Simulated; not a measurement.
**A series in space group Fm-3m**

All 4 crystals share space group Fm-3m (No. 225) and the same kinds of sites, 2 atoms in the primitive cell. They are database entries and needn't be the stable phases. The set is a selection: crystals with an unstable lattice, a very soft shear in a metal or doubtful stress slopes were left out. Cells are relaxed by PAW under the functional.

Quantity: elastic moduli (Hill averages, relaxed ions; θ_D from sound speeds over directions). Level: LDA, all-electron LAPW, scalar-relativistic.

```csv
crystal,cell (conventional),k mesh,smearing (eV),B (GPa),G (GPa),C11 (GPa),C44 (GPa),ν,θ_D (K)
NaF,a = 4.504 Å,10×10×10,none,61.2,37.5,134,29.1,0.246,510
NiH,a = 3.636 Å,22×22×22,0.10,241,80.5,339,85.8,0.350,575
RbCl,a = 6.377 Å,6×6×6,none,21.8,9.8,53.6,4.9,0.304,173
CaS,a = 5.564 Å,6×6×6,none,?,?,?,?,?,?
```

**Question.** What did the calculation give for CaS?

**Answer.** B = 67.7 GPa, G = 45.5 GPa, C11 = 156 GPa, C44 = 35.3 GPa, ν = 0.226, θ_D = 474 K.

Keep in mind: no spin polarisation, a magnetic state may lie lower (NiH); responses of metals move with mesh and smearing (NiH).

Time and hardware: 4 timed runs behind this (LDA elastic-constant; inputs of 2 atoms) needed 19 s to 7.4 min of wall time each, on one thread of Arm Neoverse V1 or Arm Neoverse V2. The hosts were shared, so the times are rough. The program was a development build.
